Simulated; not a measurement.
Space group P6/mmm (No. 191). a = 2.983 Å, b = 2.983 Å, c = 2.932 Å, α = 90.00°, β = 90.00°, γ = 120.00°
```tsv
atom	site	symmetry	x	y	z
Mn	1a	6/mmm	0.0000	0.0000	0.0000
B	2d	-6m2	0.3333	0.6667	0.5000
```

Equation of state of this MnB$_{2}$ structure (not necessarily the ground state), with shape and atoms relaxed at each volume where symmetry leaves them free. It has no gap at any of these volumes. Method: DFT PBE, scalar-relativistic, plane waves, PAW.

Settings: cutoff 420 eV, Γ-centred mesh 18×18×14 on the computed 3-atom cell, Gaussian smearing of 0.10 eV; collinear spin.

```csv
V (Å³/atom),E − E(largest V) (meV/atom),P (GPa)
6.630,59.11,43.18
6.856,7.89,29.81
7.082,-25.92,18.31
7.308,-44.60,8.41
7.534,-50.28,0.00
7.760,-45.05,-7.05
7.986,-30.81,-12.96
8.287,0.00,-19.37
```

Q: Fit a third-order Birch–Murnaghan equation to E(V).

A: V0 = 7.53 Å³/atom, B0 = 255 GPa, B0' = 4.5.

Only parallel moments were tried here.

Timing: 8 of the runs behind this (inputs of 3 atoms) took 34 to 60 s of wall time each (median 48 s), on one thread of Arm Neoverse V2 or Intel Xeon 6975P-C (Granite Rapids). The hosts were shared, and the program was a development build.
